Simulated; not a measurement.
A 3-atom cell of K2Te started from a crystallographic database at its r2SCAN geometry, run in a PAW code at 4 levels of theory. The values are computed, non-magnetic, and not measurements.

The PBE+SOC input:
```yaml
crystal:
  lattice:
    - [0.0, 4.0908710618, 4.0908710618]
    - [4.0908710618, 0.0, 4.0908710618]
    - [4.0908710618, 4.0908710618, 0.0]
  atoms:
    - { symbol: K, position: [0.25, 0.25, 0.25] }
    - { symbol: K, position: [0.75, 0.75, 0.75] }
    - { symbol: Te, position: [0.0, 0.0, 0.0] }
kpoints:
  mp_grid: { grid: [6, 6, 6] }
  band_path:
    path:
      - [0.0, 0.0, 0.0]
      - [0.5, 0.0, 0.5]
      - [0.625, 0.25, 0.625]
      - [0.375, 0.375, 0.75]
      - [0.5, 0.5, 0.5]
      - [0.5, 0.25, 0.75]
      - [0.0, 0.0, 0.5]
    npoints: 1
hamiltonian:
  xc: pbe
scf:
  occupations: { method: fixed }
  n_extra_bands: 8
magnetization:
  noncollinear: true
  spin_orbit: true
output:
  forces: true
  stress: true
  eigenvalues: true
  write_density: true
  write_potential: true
  elf: true
  volumetric_format: npy
```

Main results, then, where recorded, the levels near the gap in eV from the Fermi energy (columns number the bands from 0), one row a point of the path (Γ, X, U, K, L, W, L):
```
Crystal: 3 atoms, lattice volume = 136.923 Å³
Symmetry: 48 space group operations + 48 with time reversal
Magnetic group: BNS 225.117 (UNI 1619)
```
```
Basis set: ecut = 420 eV, 2685 PW (Γ)
k-points: 16 of 216
SCF 1 converged in 7 iterations: F = -10061.388366 eV  dr2 = 1.59e-8
Free energy (F): -10061.388366 eV
Fermi energy:    2.720967 eV
--- Stress (GPa, compression-positive) ---
        0.259780       0.000000       0.000000
        0.000000       0.259780       0.000000
        0.000000       0.000000       0.259780
  P = ⅓ Tr σ = 0.2598 GPa (2.598 kbar)
```
```tsv
band_28	band_29	band_30	band_31	band_32	band_33	band_34	band_35	band_36	band_37	band_38	band_39
-0.702	-0.702	-0.057	-0.057	-0.057	-0.057	1.974	1.974	4.781	4.781	4.781	4.781
-1.097	-1.097	-0.351	-0.351	-0.036	-0.036	2.937	2.937	4.095	4.095	5.811	5.811
-0.983	-0.983	-0.441	-0.441	-0.112	-0.112	3.226	3.226	4.385	4.385	5.505	5.505
-0.983	-0.983	-0.441	-0.441	-0.112	-0.112	3.226	3.226	4.385	4.385	5.505	5.505
-1.040	-1.040	-0.331	-0.331	0.000	0.000	3.762	3.762	4.439	4.439	4.785	4.785
-0.944	-0.944	-0.463	-0.463	-0.161	-0.161	3.242	3.242	4.794	4.794	4.872	4.872
-1.040	-1.040	-0.331	-0.331	0.000	0.000	3.762	3.762	4.439	4.439	4.785	4.785
```

With PBE+SOC the valence top lies at L and the conduction bottom at Γ, 1.97 eV higher; the smallest vertical gap, at Γ, is 2.03 eV.

r2SCAN. Against the first input these blocks differ (the band path and keys that only write files left aside):
```yaml
hamiltonian:
  xc: r2scan
scf:
  occupations: { method: fixed }
  n_extra_bands: 4
```
(magnetization left out)

```
Basis set: ecut = 500 eV, 3479 PW (Γ)
k-points: 16 of 216
SCF 1 converged in 6 iterations: F = -10083.461096 eV  dr2 = 4.04e-9
Free energy (F): -10083.461096 eV
Fermi energy:    2.269469 eV
--- Stress (GPa, compression-positive) ---
        0.003680       0.000000       0.000000
        0.000000       0.003680       0.000000
        0.000000       0.000000       0.003680
  P = ⅓ Tr σ = 0.0037 GPa (0.037 kbar)
```
```tsv
band_14	band_15	band_16	band_17	band_18	band_19
-0.054	-0.054	-0.054	2.591	5.451	5.451
-0.739	-0.028	-0.028	3.356	4.870	6.611
-0.563	-0.267	-0.013	3.660	5.149	6.252
-0.563	-0.267	-0.013	3.660	5.149	6.252
-0.694	0.000	0.000	4.529	4.911	5.402
-0.408	-0.408	-0.056	3.676	5.604	5.604
-0.694	0.000	0.000	4.529	4.911	5.402
```

r2SCAN gives an indirect gap of 2.59 eV, from L to Γ; the least direct gap is 2.64 eV at Γ. The mean stress is close to zero (0.00 GPa).

Question: In the first input these blocks are replaced (the band path and keys that only write files left aside):
```yaml
kpoints:
  mp_grid: { grid: [4, 4, 4] }
hamiltonian:
  xc: hse06
scf:
  occupations: { method: fixed }
  n_extra_bands: 4
```
(magnetization left out)
What comes out?

Answer:
```
Basis set: ecut = 420 eV, 2685 PW (Γ)
k-points: 8 of 64
SCF 1 stopped early in 2 iterations: F = -10058.632456 eV  dr2 = 3.55e-5
Exchange kernel: α = 0.2500, screened, ω = 0.2079 Å⁻¹, Wigner–Seitz truncation, v(0) = 1046.4326 eV·Å³, q-mesh 4×4×4
SCF 2 stopped early in 6 iterations: F = -10065.078803 eV  dr2 = 3.42e-6
hybrid outer 1: dexx = +4.155e-3 eV, tail = 5.56e-5 eV
SCF 3 converged in 4 iterations: F = -10065.078918 eV  dr2 = 6.35e-9
hybrid outer 2: dexx = +1.415e-7 eV, tail = 1.94e-8 eV, Δε = 3.32e-3 eV
Free energy (F): -10065.078919 eV
Fermi energy:    1.970233 eV
--- Stress (GPa, compression-positive) ---
        0.060951       0.000000       0.000000
        0.000000       0.060951       0.000000
        0.000000       0.000000       0.060951
  P = ⅓ Tr σ = 0.0610 GPa (0.610 kbar)
```
```tsv
band_14	band_15	band_16	band_17	band_18	band_19
-0.045	-0.045	-0.045	2.935	5.979	5.979
-0.806	-0.038	-0.038	3.869	5.192	7.173
-0.617	-0.294	-0.020	4.184	5.498	6.693
-0.617	-0.294	-0.020	4.184	5.498	6.693
-0.747	0.000	0.000	4.805	5.468	5.880
-0.449	-0.449	-0.064	4.206	5.988	5.988
-0.747	0.000	0.000	4.805	5.468	5.880
```
HSE06 gives an indirect gap of 2.94 eV, from L to Γ; the least direct gap is 2.98 eV at Γ. The mean stress, +0.1 GPa, is small, and the program warns that its thresholds are loose for a hybrid's stress.

Question: Another run on the same cell gave
```
Basis set: ecut = 420 eV, 2685 PW (Γ)
k-points: 8 of 64
SCF 1 stopped early in 2 iterations: F = -10058.632395 eV  dr2 = 3.61e-5
SCF 2 stopped early in 6 iterations: F = -10065.619141 eV  dr2 = 2.35e-6
hybrid outer 1: dexx = +9.792e-3 eV, tail = 9.32e-5 eV
SCF 3 converged in 4 iterations: F = -10065.619362 eV  dr2 = 4.23e-9
hybrid outer 2: dexx = +7.733e-7 eV, tail = 3.28e-8 eV, Δε = 2.44e-3 eV
Free energy (F): -10065.619363 eV
Fermi energy:    1.456055 eV
--- Stress (GPa, compression-positive) ---
        0.020635       0.000000       0.000000
        0.000000       0.020635       0.000000
        0.000000       0.000000       0.020635
  P = ⅓ Tr σ = 0.0206 GPa (0.206 kbar)
```
```tsv
band_14	band_15	band_16	band_17	band_18	band_19
-0.042	-0.042	-0.042	3.817	6.972	6.972
-0.841	-0.045	-0.045	4.763	6.153	8.205
-0.644	-0.312	-0.023	5.090	6.466	7.689
-0.644	-0.312	-0.023	5.090	6.466	7.689
-0.788	0.000	0.000	5.743	6.400	6.844
-0.470	-0.470	-0.073	5.115	6.971	6.971
-0.788	0.000	0.000	5.743	6.400	6.844
```
Which level of theory and mesh gave it?

Answer: It is DDH-PBE0, judged by the exchange loop and the size of the gap (a near hybrid could fit too), on 4×4×4; the blocks that differ from the first input, but for the band path:
```yaml
crystal:
  host: atoms
kpoints:
  mp_grid: { grid: [4, 4, 4] }
hamiltonian:
  xc:
    exchange: pbe
    correlation: pbe
    exx: { coeff: inverse_dielectric }
scf:
  occupations: { method: fixed }
  n_extra_bands: 4
```
(magnetization left out)
With DDH-PBE0 the valence top lies at L and the conduction bottom at Γ, 3.82 eV higher; the smallest vertical gap, at Γ, is 3.86 eV. The mean stress, 0.0 GPa, is small, and the program warns that its thresholds are loose for a hybrid's stress.

The hybrids run on coarser meshes, which limits their stresses and small splittings of levels.

Totals of different functionals, or with and without spin-orbit coupling, can't be compared.

Only the levels marked +SOC include spin-orbit coupling.

The meshes of the hybrids are coarse, so their gaps aren't converged to the digits shown.

Time and hardware: 8 timed runs behind this (inputs of 3 atoms) needed 3.2 to 62 s of wall time each (median 11 s), on 2 threads of Intel Xeon Platinum 8488C (Sapphire Rapids). For example: PBE band structure, 3.2 s; r2SCAN single point, 3.5 s; PBE relaxation, 5.1 s; r2SCAN relaxation, 13 s; HSE06 single point, 57 s. Launch command: `dft run input.yaml --threads 2 --pin off --max-ram 2211MiB --backend cpu --events-out ev --progress --plain --runs-dir out`. Each time covers all that its run computed. The machines were shared, and the program was a development build.
